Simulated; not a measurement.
A plane-wave DFT run (scalar-relativistic PAW potentials unless the input names others): input and command.

```yaml
crystal:
  lattice:
    - [0.0, 1.8075, 1.8075]
    - [1.8075, 0.0, 1.8075]
    - [1.8075, 1.8075, 0.0]
  atoms:
    - { symbol: Cu, position: [0.0, 0.0, 0.0] }
basis:
  ecutwfc: 420
kpoints:
  mp_grid: { grid: [1, 1, 1] }
hamiltonian:
  xc: pbe
scf:
  occupations: { method: gaussian, width: 0.1 }
  max_iter: 100
output:
  forces: true
  eigenvalues: true
  stress: true
```

```bash
dft run input.yaml --threads 1 --pin off --max-ram 2560MiB --backend cpu --events-out ev --progress --plain --runs-dir out
```

Abridged log:
```
Pseudopotentials: kind: paw
Pseudopotential: Cu, paw, valence charge 19, recommended cutoff 420 eV (normal)
Functional definition: PBE
Crystal: 1 atom, lattice volume = 11.810 Å³
Basis set: ecut = 420 eV, 259 PW (Γ), exchange–correlation on 36×36×36 points (8 copies of the dense FFT grid, shifted against one another)
Bands: 14, of which v1, the nominal top of the filled ones, is band 10 counted from 1 (9 counted from 0)
Symmetry: 48 space group operations
Space group: Fm-3m (ITA 225), of the structure as read, at distance tolerance 2.3e-5 Å
k-points: 1
Initial density: superposition of atomic densities (neutral atoms: chi_scale 0, normalization atom), corrected by the library's trained network
Initial wavefunctions: pseudopotential atomic-orbital guess
Functional: x = pbe(κ = 0.804, μ = 0.21951497), c = pbe(β = 0.06672455)
SCF iter   1: F=—  HF=-6635.145883 eV  |F-HF|=—  |Δ(HF+E_count)|=         —  Δρ=1.35e-1  dr2=9.86e-1  ethr=1.77e-3  ⟨swp⟩=6.0  Hψ=73  notcnv=0
SCF iter   2: F=—  HF=-6635.001212 eV  |F-HF|=—  |Δ(HF+E_count)|=   1.45e-1  Δρ=2.52e-2  dr2=1.47e-2  ethr=1.77e-3  ⟨swp⟩=2.0  Hψ=36  notcnv=0
SCF iter   3: F=—  HF=-6634.957532 eV  |F-HF|=—  |Δ(HF+E_count)|=   4.37e-2  Δρ=3.22e-2  dr2=5.46e-2  ethr=7.72e-5  ⟨swp⟩=3.0  Hψ=46  notcnv=0
SCF iter   4: F=—  HF=-6634.947489 eV  |F-HF|=—  |Δ(HF+E_count)|=   1.00e-2  Δρ=8.76e-4  dr2=3.00e-5  ethr=7.72e-5  ⟨swp⟩=2.0  Hψ=32  notcnv=0
SCF iter   5: F=—  HF=-6634.947419 eV  |F-HF|=—  |Δ(HF+E_count)|=   7.00e-5  Δρ=2.24e-4  dr2=1.75e-6  ethr=1.58e-7  ⟨swp⟩=3.0  Hψ=27  notcnv=0
SCF iter   6: F=—  HF=-6634.947421 eV  |F-HF|=—  |Δ(HF+E_count)|=   2.41e-6  Δρ=5.67e-5  dr2=1.07e-7  ethr=9.21e-9  ⟨swp⟩=3.0  Hψ=26  notcnv=0
SCF iter   7: F=-6634.947421 eV  HF=-6634.947421 eV  |F-HF|=5.28e-11  |Δ(HF+E_count)|=   1.21e-7  Δρ=2.71e-6  dr2=4.14e-10  ethr=5.26e-10  ⟨swp⟩=8.0  Hψ=82  notcnv=0
SCF 1 converged in 7 iterations: F = -6634.947421 eV  dr2 = 4.14e-10
SCF converged after 7 iterations
Free energy (F): -6634.947421 eV
Harris-Foulkes:  -6634.947421 eV  (|F-HF|=5.28e-11)
Internal energy: -6634.857540 eV  (E = F + TS)
E sigma→0 (E₀):  -6634.902481 eV
Entropy (-TS):   -0.089881 eV (-89.881 meV/atom)
Fermi energy:    13.361148 eV
--- Forces (eV/Å), atoms counted from 1 ---
  atom   1  Cu     0.00000000     0.00000000     0.00000000
--- Stress (GPa, compression-positive) ---
      -76.663816       0.000000       0.000000
        0.000000     -76.663816       0.000000
        0.000000       0.000000     -76.663816
  P = ⅓ Tr σ = -76.6638 GPa (-766.638 kbar)
```

Question: What should be changed?

Answer: The fault is one k-point for a small cell (kpoints.mp_grid.grid: [20, 20, 20] → [1, 1, 1], the first being the value of the sound run). Setting it back cures it. The run converged all the same, with an energy at zero smearing 9.7 eV/atom below the reference's, pressure -76.66 GPa, largest force 0.000 eV/Å, no gap on the mesh, so convergence alone doesn't show that an input is right. A reference run from the same start on usual settings converged with pressure 1.78 GPa, largest force 0.000 eV/Å, no gap on the mesh.

The run took 0.41 s on 1 thread of Intel(R) Xeon(R) Platinum 8259CL CPU @ 2.50GHz (Skylake/Cascade Lake), with other jobs on the host, peak memory 0.3 GiB.